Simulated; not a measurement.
Write the native input for the program that does the following.

```yaml
Task: elastic constants
Functional: PBEsol
Potentials_or_basis: built-in PAW
Cutoff: "420 eV (not typed: the program's choice for these potentials)"
k_mesh: 6 × 6 × 6
Occupations: fermi-dirac, width 0.05 eV
Spin: no spin polarisation
Atoms_under_strain: relaxed
```

The system is TiPd.

```
Pd Ti
1.0
     3.18000    0.00000    0.00000
     0.00000    3.18000    0.00000
     0.00000    0.00000    3.18000
Pd Ti
1 1
Direct
  0.00000 0.00000 0.00000
  0.50000 0.50000 0.50000
```

These files were run (other wordings do the same):

input.yaml

```yaml
crystal:
  lattice:
    - [3.18, 0.0, 0.0]
    - [0.0, 3.18, 0.0]
    - [0.0, 0.0, 3.18]
  atoms:
    - { symbol: Pd, position: [0.0, 0.0, 0.0] }
    - { symbol: Ti, position: [0.5, 0.5, 0.5] }
hamiltonian:
  xc: pbesol
  pseudopotentials: { kind: paw }
kpoints:
  mp_grid: { grid: [6, 6, 6] }
scf:
  occupations: { method: fermi_dirac, width: 0.05 }
output:
  forces: true
  stress: true
elastic:
  mode: relaxed_ion
  stencil: two_point
```

Potentials or basis: built-in PAW.

Command:

```sh
$ dft run input.yaml --threads 2 --pin off --max-ram 5632MiB --backend cpu --events-out ev --progress --plain --runs-dir out
```

It gave:

```yaml
Pressure: -7.3 GPa
Band_gap_on_the_k_mesh: none (metal or under the smearing width)
Elastic_constants_C11_C12_C44: 93, 158, 48 GPa
Voigt_bulk_modulus: 136 GPa
```

Caveat: the cell is more than 3 GPa from zero pressure, which shifts response properties; the elastic tensor has a negative eigenvalue, so either the cell is unstable as it stands or the mesh is too thin; the PAW data sets come from PBE, with cores solved anew for the run's functional, which leaves a small shift of forces and pressure.

Run time: 3.3 s on 2 threads of Intel(R) Xeon(R) Platinum 8488C (Sapphire Rapids), with other jobs on the host, peak memory 0.39 GiB.
